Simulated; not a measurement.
## ScH₂: do energies and stresses tell the same story?

The calculation used an electronic-structure code, DFT PBE, scalar-relativistic, plane waves, PAW.

Plane waves to 420 eV, a k mesh through Γ of 16×16×16 on the computed 3-atom cell and Gaussian smearing (0.10 eV); no spin polarisation.

Relaxed cell: Fm-3m, a = 4.776 Å, b = 4.776 Å, c = 4.776 Å, α = 90.00°, β = 90.00°, γ = 90.00°, 3 atoms in the primitive cell. Whether it is the stable form of this composition wasn't checked.

Energies at zero smearing and pressures from the stress tensor, at volumes with shape and atoms relaxed:
```
V (Å³/atom) E − E(first) (meV/atom) P (GPa)
      7.987                     0.00    15.63
      8.259                   -22.36    10.82
      8.532                   -37.11     6.67
      8.804                   -45.31     3.09
      9.076                   -47.85    -0.01
      9.348                   -45.49    -2.68
      9.621                   -38.91    -5.00
      9.984                   -24.50    -7.61
```

Task: Check P = −dE/dV between neighbouring volumes, and get the bulk modulus from the pressures alone.

Result: With 1 eV/Å³ = 160.2 GPa:
```json
{"middle V (Å³/atom)": "8.123", "−ΔE/ΔV (GPa)": "13.157", "mean P (GPa)": "13.224"}
{"middle V (Å³/atom)": "8.395", "−ΔE/ΔV (GPa)": "8.680", "mean P (GPa)": "8.742"}
{"middle V (Å³/atom)": "8.668", "−ΔE/ΔV (GPa)": "4.826", "mean P (GPa)": "4.878"}
{"middle V (Å³/atom)": "8.940", "−ΔE/ΔV (GPa)": "1.494", "mean P (GPa)": "1.541"}
{"middle V (Å³/atom)": "9.212", "−ΔE/ΔV (GPa)": "-1.389", "mean P (GPa)": "-1.344"}
{"middle V (Å³/atom)": "9.485", "−ΔE/ΔV (GPa)": "-3.875", "mean P (GPa)": "-3.840"}
{"middle V (Å³/atom)": "9.802", "−ΔE/ΔV (GPa)": "-6.360", "mean P (GPa)": "-6.305"}
```

The two differ by 0.07 GPa at most. The mean of two end pressures misses the average over a step by about ΔV² P″/12, up to 0.06 GPa here; with that taken off 0.01 GPa remains. Around V = 9.076 Å³/atom, the two neighbours give B = −V ΔP/ΔV = 9.076 × 5.77 / 0.545 = 96.2 GPa, against B0 = 95.9 GPa from the Birch–Murnaghan fit of the energies.

Wall-clock times with 3 atoms in the input, where recorded: PBE cell relaxation, 2 s on 4 threads of Intel Xeon 6975P-C (Granite Rapids); PBE single point (8 runs), 2 to 16 s each on one thread (processor not recorded). Launch command of the longest: `dft run input.yaml --threads 1 --pin off --max-ram 2560MiB --backend cpu --events-out ev --progress --plain --runs-dir out`. Each time covers all that its run computed. Some hosts were shared with other jobs. The program was a development build.
